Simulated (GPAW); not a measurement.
Runs of GPAW 26.7.0 on SnS. The structure is cubic, space group F-43m (No. 216). The conventional cell has a = 6.530 Å, b = 6.530 Å, c = 6.530 Å, α = 90.00°, β = 90.00°, γ = 90.00°. Around Sn (site symmetry -43m) lie 4 S at 2.83 Å. S (site symmetry -43m) is surrounded by 4 Sn at 2.83 Å. Measurements of this composition are mostly on another form, of space group No. 62.

```tsv
level	potentials or basis	gap on the mesh (eV)
LDA	the program's PAW data sets (release 1.2.1) made for this functional, pw	0.19
PBEsol	PAW data sets generated in the run's folder for this functional, pw	0.23
RPBE	the program's PAW data sets (release 1.2.1) made for this functional, pw	(a)
AM05	PAW data sets generated in the run's folder for this functional, pw	0.33
```

Alike in all rows: task dielectric tensor; no spin polarisation; cell as given; k mesh 6 × 6 × 6; cutoff (eV) 450; smearing fermi-dirac 0.001 eV.

Task: Fill in the values left out.

Result: (a) 0.43.

Caveats: the gap is small at this level, which inflates the dielectric constant; the long-wavelength limit can be off by a per cent or two; spin-orbit coupling is left out, which moves the levels of the heavy elements.

A k mesh can miss the band edges, and the runs leave out spin-orbit coupling on Sn.

Runs at the PBE level aren't shown here.

Time and hardware: 4 timed runs behind this (inputs of 2 atoms) took 3.3 to 8.1 min of wall time each, on one thread of Arm Neoverse V2 or Intel Xeon at 2.5 GHz (Skylake/Cascade Lake). The hosts were shared with other jobs, which can slow a run.
